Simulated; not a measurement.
**Random displacements in Al₃Cu**

All numbers below come from DFT r2SCAN, scalar-relativistic, plane waves, PAW. The runs took a 500 eV cutoff, a Γ-centred 18×18×6 mesh and Gaussian smearing (0.15 eV). No spin polarisation. Energies are free energies at this smearing, counted from the undisturbed cell; pressure is positive in compression.

Reference structure (relaxed at this level; it needn't be the usual structure):

```
CELL_PARAMETERS angstrom
2.77378 0.00000 0.00000
0.00000 2.77378 0.00000
0.00000 0.00000 7.59186
ATOMIC_POSITIONS crystal
Al 0.00000 0.00000 0.50000
Al 0.50000 0.50000 0.22264
Al 0.50000 0.50000 0.77736
Cu 0.00000 0.00000 0.00000
```

After a displacement of all atoms with no net shift, the run gives ΔE = 40.5 meV/atom; stress (xx, yy, zz, yz, xz, xy; compression positive) (2.98, 3.05, 1.90, 0.97, 0.11, -0.34) GPa.

```csv
atom,Fx (eV/Å),Fy,Fz
Al1,0.126,-0.134,-0.332
Al2,-0.130,0.274,0.608
Al3,-0.311,0.115,-0.947
Cu4,0.316,-0.255,0.670
```

Problem. Which displacements (Å, in the unstrained cell) and strain were applied?

Solution.
```
atom ux uy uz
 Al1  -0.08   0.11   0.08
 Al2   0.03  -0.09  -0.10
 Al3   0.05  -0.01   0.11
 Cu4   0.00  -0.01  -0.08
```
The cell is not strained.

Cost: 1 run of about 1 core-minutes, on AMD EPYC 9R45 (Zen 5) (shared hosts).